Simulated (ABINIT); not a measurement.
The system is SnO2.

```xyz
3
Lattice="1.6171 0.9336 4.8006 -1.6171 0.9336 4.8006 0.0000 -1.8673 4.8006" Properties=species:S:1:pos:R:3 pbc="T T T"
Sn    0.0000    0.0000    7.2009
O     0.0000    0.0000   10.9861
O     0.0000    0.0000    3.4157
```

Measurements of this composition are mostly on another form, of space group No. 136.

| Item | Value |
| --- | --- |
| Program | ABINIT 10.8.3 (patched build) |
| Task | relaxation of cell and atoms |
| Functional | LDA |
| Potentials or basis | JTH PAW LDA v2.0 |
| Cutoff | 626 eV |
| k mesh | 8 × 8 × 8 |
| Occupations | fermi-dirac, width 0.05 eV |
| Spin | no spin polarisation |

At the start: pressure -9.5 GPa; volume 14.50 Å³/atom.

Question: Where does the relaxation end?

Answer: Over 15 steps the energy falls by 48.1 meV/atom and the volume is 12.08 Å³/atom (-16.7 %); space group R-3m (No. 166, to 0.05 Å).

Step by step:
| step | energy change (eV) | largest force (eV/Å) | pressure (GPa) | volume (Å³) |
| --- | --- | --- | --- | --- |
| 1 | 0.0000 | 0.7283 | -9.49 | 43.49 |
| 2 | -0.0653 | 0.3431 | -4.90 | 42.24 |
| 3 | -0.0853 | 0.0923 | 0.29 | 41.01 |
| 4 | -0.0866 | 0.0711 | -0.15 | 41.06 |
| 5 | -0.0923 | 0.0633 | -1.41 | 40.96 |
| 6 | -0.0981 | 0.1373 | -1.87 | 40.51 |
| 7 | -0.1058 | 0.2973 | -1.61 | 39.55 |
| 8 | -0.1126 | 0.4852 | -0.50 | 38.08 |
| 9 | -0.1177 | 0.5337 | 0.45 | 37.18 |
| 10 | -0.1279 | 0.4433 | 2.71 | 35.43 |
| 11 | -0.1408 | 0.1994 | 1.64 | 35.74 |
| 12 | -0.1442 | 0.0130 | 0.13 | 36.32 |
| 13 | -0.1444 | 0.0119 | 0.20 | 36.20 |
| 14 | -0.1444 | 0.0056 | 0.08 | 36.22 |
| 15 | -0.1444 | 0.0003 | -0.01 | 36.24 |

Final structure:
```
CELL_PARAMETERS angstrom
1.60415 0.92615 4.06493
-1.60415 0.92615 4.06493
0.00000 -1.85231 4.06493
ATOMIC_POSITIONS crystal
Sn 0.50000 0.50000 0.50000
O 0.75493 0.75493 0.75493
O 0.24507 0.24507 0.24507
```

Caveat: the volume moved by over 15 %; the atomic spheres overlap.

Cost: the LDA cell relaxation behind this (3 atoms in its input) took 14 min on one thread of AMD EPYC 9R45 (Zen 5). Launch command: `abinit run.abi > log 2>&1`. The host was shared with other jobs.
